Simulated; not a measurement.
The cell is COD entry 1523851, as deposited and not checked against the literature; nothing was relaxed.

An input for LaHg₂: DFT, PBE, all-electron LAPW, scalar-relativistic.

Command: `dft run input.yaml --threads 1 --pin off --max-ram 3072MiB --backend cpu --events-out ev --progress --plain --runs-dir out` The run took about 50 s on 1 thread of a shared machine.

```yaml
crystal:
  lattice:
    - [4.9579982887, 0.0, 0.0]
    - [-2.4789991444, 4.29375247, 0.0]
    - [0.0, 0.0, 3.64]
  atoms:
    - { symbol: La, position: [0.0, 0.0, 0.0] }
    - { symbol: Hg, position: [0.3333333333, 0.6666666667, 0.5] }
    - { symbol: Hg, position: [0.6666666667, 0.3333333333, 0.5] }
kpoints:
  mp_grid: { grid: [8, 8, 9] }
  band_path:
    path:
      - [0.0, 0.0, 0.0]
      - [0.5, 0.0, 0.0]
      - [0.3333333333, 0.3333333333, 0.0]
      - [0.0, 0.0, 0.0]
      - [0.0, 0.0, 0.5]
      - [0.5, 0.0, 0.5]
      - [0.3333333333, 0.3333333333, 0.5]
      - [0.0, 0.0, 0.5]
      - [0.5, 0.0, 0.5]
    npoints: 8
scf:
  occupations: { method: fermi_dirac, width: 0.08 }
hamiltonian:
  xc: pbe
  pseudopotentials: { kind: all_electron, lapw: { basis_error: 0.001 } }
output:
  forces: true
  stress: true
  eigenvalues: true
  fatbands: true
  populations: true
  dos: { projected: true, de: 0.2, e_range: [-14, 8] }
```

Set-up and iterations as logged by the program (the results part is left out, to be predicted):

```
La: projections on atomic orbitals take those of the free atom 1s2 2s2 2p6 3s2 3p6 3d10 4s2 4p6 4d10 4f0 5s2 5p6 5d1 6s2, of charge +0.00 (hamiltonian.pseudopotentials.projection_atoms)
Hg: projections on atomic orbitals take those of the free atom 1s2 2s2 2p6 3s2 3p6 3d10 4s2 4p6 4d10 4f14 5s2 5p6 5d10 6s2, of charge +0.00 (hamiltonian.pseudopotentials.projection_atoms)
LAPW: plane waves up to 8.152 Å⁻¹, error target 1.0e-3 eV per atom; small_component_spin mean_spin; La in spheres of 1.431 Å, 29 of its electrons in bands, Dirac shells []; Hg in spheres of 1.431 Å, 44 of its electrons in bands, Dirac shells []
Engine: dft
Pseudopotentials: kind: all_electron
Pseudopotential: La, LAPW, valence charge 29, Koelling and Harmon's equation, gaussian nucleus
Pseudopotential: Hg, LAPW, valence charge 44, Koelling and Harmon's equation, gaussian nucleus
Functional definition: PBE
  parameter kappa = 0.804
  parameter beta = 0.06672455060314922
  exchange = pbe_x(kappa = kappa, mu = beta*pi^2/3)
  correlation = pbe_c(beta = beta)
Crystal: 3 atoms, lattice volume = 77.490 Å³
Basis set: ecut = 253.21811779206627 eV, 705 PW (Γ), exchange–correlation at level 2
Bands: 71, of which v1, the nominal top of the filled ones, is band 59 counted from 1 (58 counted from 0)
Symmetry: 24 space group operations
Space group: P6/mmm (ITA 191), of the structure as read, at distance tolerance 4.3e-5 Å
k-points: 50 of 576
Non-local potential: La, projectors of the file, none
Non-local potential: Hg, projectors of the file, none
Initial density: superposition of atomic densities (chi_scale 0.1, normalization cell, long waves kept (reshape's long-wave potential 0.00 eV rms))
Initial wavefunctions: plane waves of lowest kinetic energy (no species holds an atomic orbital)
Functional: x = pbe(κ = 0.804, μ = 0.2195149727645171), c = pbe(β = 0.06672455060314922)
iter 1 solved again at ethr=1.89e-3 eV; its pass at ethr=1.00e-1 eV (dr2=2.21e0 eV) is discarded
SCF iter   1: F=—  HF=-1298770.441892 eV  |F-HF|=—  |Δ(HF+E_count)|=         —  Δρ=3.05e-2  dr2=2.21e0  ethr=1.89e-3  ⟨swp⟩=2.0  Hψ=21669  notcnv=0
iter 2 solved again at ethr=5.35e-5 eV; its pass at ethr=1.89e-3 eV (dr2=6.26e-2 eV) is discarded
SCF iter   2: F=—  HF=-1298770.066962 eV  |F-HF|=—  |Δ(HF+E_count)|=   3.75e-1  Δρ=7.90e-3  dr2=6.28e-2  ethr=5.35e-5  ⟨swp⟩=2.0  Hψ=17917  notcnv=0
SCF iter   3: F=—  HF=-1298769.421382 eV  |F-HF|=—  |Δ(HF+E_count)|=   6.46e-1  Δρ=4.12e-3  dr2=4.04e-2  ethr=5.35e-5  ⟨swp⟩=3.0  Hψ=11777  notcnv=0
SCF iter   4: F=—  HF=-1298769.386910 eV  |F-HF|=—  |Δ(HF+E_count)|=         —  Δρ=1.85e-3  dr2=8.40e-3  ethr=3.45e-5  ⟨swp⟩=2.0  Hψ=10005  notcnv=0
the basis was enlarged: its passes take 39.9 KiB over the memory plan, 1 of 1 planned eigensolver slots
SCF iter   5: F=—  HF=-1298769.385538 eV  |F-HF|=—  |Δ(HF+E_count)|=   1.37e-3  Δρ=7.48e-4  dr2=1.06e-3  ethr=7.18e-6  ⟨swp⟩=2.0  Hψ=10476  notcnv=0
SCF iter   6: F=—  HF=-1298769.385578 eV  |F-HF|=—  |Δ(HF+E_count)|=   4.00e-5  Δρ=2.03e-4  dr2=3.57e-5  ethr=9.08e-7  ⟨swp⟩=3.0  Hψ=10548  notcnv=0
SCF iter   7: F=—  HF=-1298769.385571 eV  |F-HF|=—  |Δ(HF+E_count)|=   7.07e-6  Δρ=8.36e-5  dr2=4.71e-6  ethr=3.05e-8  ⟨swp⟩=3.0  Hψ=10596  notcnv=0
SCF iter   8: F=—  HF=-1298769.385575 eV  |F-HF|=—  |Δ(HF+E_count)|=   4.05e-6  Δρ=2.43e-5  dr2=4.53e-7  ethr=4.03e-9  ⟨swp⟩=3.0  Hψ=10689  notcnv=0
SCF iter   9: F=-1298769.385575 eV  HF=-1298769.385575 eV  |F-HF|=4.38e-8  |Δ(HF+E_count)|=   3.66e-7  Δρ=7.22e-6  dr2=2.78e-8  ethr=3.87e-10  ⟨swp⟩=3.0  Hψ=10718  notcnv=0
```

**Question.** What pressure will this run report?

**Answer.** 3.48 GPa (positive in compression).

**Question.** Is there a band gap?

**Answer.** none: with an odd electron count and no spin polarisation the bands can't all be full, a metal in this set-up (spin order or a larger cell could open a gap).
